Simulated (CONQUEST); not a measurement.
NbRh:

```xyz
4
Lattice="2.8130 0.0000 0.0000 0.0000 4.5100 0.0000 0.0000 0.0000 4.8080" Properties=species:S:1:pos:R:3 pbc="T T T"
Rh    1.4065    3.3825    3.2310
Rh    1.4065    1.1275    1.5770
Nb    0.0000    3.3825    0.8751
Nb    0.0000    1.1275    3.9329
```

```yaml
Program: CONQUEST 1.3
Task: single point
Functional: PBE
Potentials_or_basis: PseudoDojo NC PBE, DZP, grid cutoff 120 Ha
k_mesh: 9 × 6 × 6
Occupations: fermi-dirac, width 0.05 eV
Spin: no spin polarisation
```

On this cell: pressure 12.7 GPa; largest force 0.698 eV/Å; band gap on the k mesh none (metal or under the smearing width).

The same run follows on a disturbed copy (atoms moved at random, drawn with an rms of 0.05 Å):

```xyz
4
Lattice="2.8130 0.0000 0.0000 0.0000 4.5100 0.0000 0.0000 0.0000 4.8080" Properties=species:S:1:pos:R:3 pbc="T T T"
Rh    1.4135    3.4038    3.2011
Rh    1.3966    1.1259    1.5467
Nb    2.7793    3.3816    0.8462
Nb    2.8124    1.1468    3.9128
```

Q: What changes?

A: The energy (extrapolated to zero smearing) moves by +1.3 meV/atom; pressure 12.7 GPa; largest force 0.742 eV/Å; band gap on the k mesh none (metal or under the smearing width).

Forces on the atoms (eV/Å):
```
Rh  -0.132 -0.054  0.728
Rh  -0.025  0.054 -0.628
Nb   0.069  0.035  0.318
Nb   0.079 -0.025 -0.425
```

Stress tensor (GPa, compression positive):
```
 9.09 -0.06 -0.49
-0.06 12.17 -0.13
-0.49 -0.13 16.86
```

Caveats: the basis of atomic orbitals isn't converged, which shifts pressures, moduli and gaps.

Run times: of two timed runs behind this (PBE single point), the shorter took 3.3 min of wall time and the longer 3.7 min, on one thread of Intel Xeon Platinum 8488C (Sapphire Rapids). Launch command: `OMP_NUM_THREADS=1 Conquest`. The hosts were shared with other jobs.
